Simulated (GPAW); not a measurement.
Runs of GPAW 26.7.0 on ScF3. The structure is cubic, space group Pm-3m (No. 221). Conventional cell: a = 4.012 Å, b = 4.012 Å, c = 4.012 Å, α = 90.00°, β = 90.00°, γ = 90.00°. Around Sc (site symmetry m-3m) lie 6 F at 2.01 Å. Around F (site symmetry 4/mmm) lie 2 Sc at 2.01 Å. 

```csv
task,level,potentials or basis,U,eigensolver,band path,band points,gap on the mesh (eV),pressure (GPa),V0 of scaled cells (Å³/atom),B0 (GPa)
equation of state,LDA,"PAW data sets generated in the run's folder for this functional, pw",-,-,-,-,-,-,(a),105
equation of state,BLYP+D3(BJ),"PAW data sets generated in the run's folder for this functional, pw",-,davidson,-,-,-,-,16.52,92
equation of state,vdW-DF-cx,"GPAW PAW data sets (gpaw-data 1.2.1), pw",-,-,-,-,-,-,16.55,92
band structure,PBEint,"PAW data sets generated in the run's folder for this functional, pw",-,-,"GXMGRX,MR",80,6.30,(c),-,-
equation of state,PBEsol+D4,"PAW data sets generated in the run's folder for this functional, pw",-,-,-,-,-,-,16.21,98
equation of state,PBEsol+D3,"PAW data sets generated in the run's folder for this functional, pw",-,-,-,-,-,-,16.21,98
band structure,AM05,"PAW data sets generated in the run's folder for this functional, pw",-,-,"GXMGRX,MR",80,6.27,0.2,-,-
band structure,PBEsol,"PAW data sets generated in the run's folder for this functional, pw",-,-,"GXMGRX,MR",60,6.27,(b),-,-
equation of state,revPBE+D4,"the program's PAW data sets (release 1.2.1) made for this functional, pw",-,-,-,-,-,-,16.82,90
band structure,r2SCAN+U,"GPAW PAW data sets (gpaw-data 1.2.1), pw",Sc d U = 3 eV,-,"GXMGRX,MR",100,8.09,(d),-,-
```

Alike in all rows: no spin polarisation; cell as given; k mesh 6 × 6 × 6; cutoff (eV) 800; smearing fermi-dirac 0.05 eV.

Task: Estimate the missing entries.

Result: (a) 15.63; (b) -0.5; (c) 1.3; (d) 2.8.

Caveats: the PAW data sets were made with another functional, which shifts forces and pressure a little (some runs).

Runs at the PBE level aren't shown here.

Run times: 10 timed runs behind this (inputs of 4 atoms) took 66 s to 4.6 min of wall time each (median 2.6 min), on one thread of various AMD EPYC and Intel Xeon processors. Of these: AM05 band structure, 66 s; PBEsol band structure, 88 s; LDA equation of state, 2.3 min; BLYP+D3(BJ) equation of state, 2.8 min; PBEsol+D4 equation of state, 3.1 min; r2SCAN+U band structure, 4.6 min. The times give a sense of scale, and aren't a controlled comparison. The hosts were shared with other jobs.
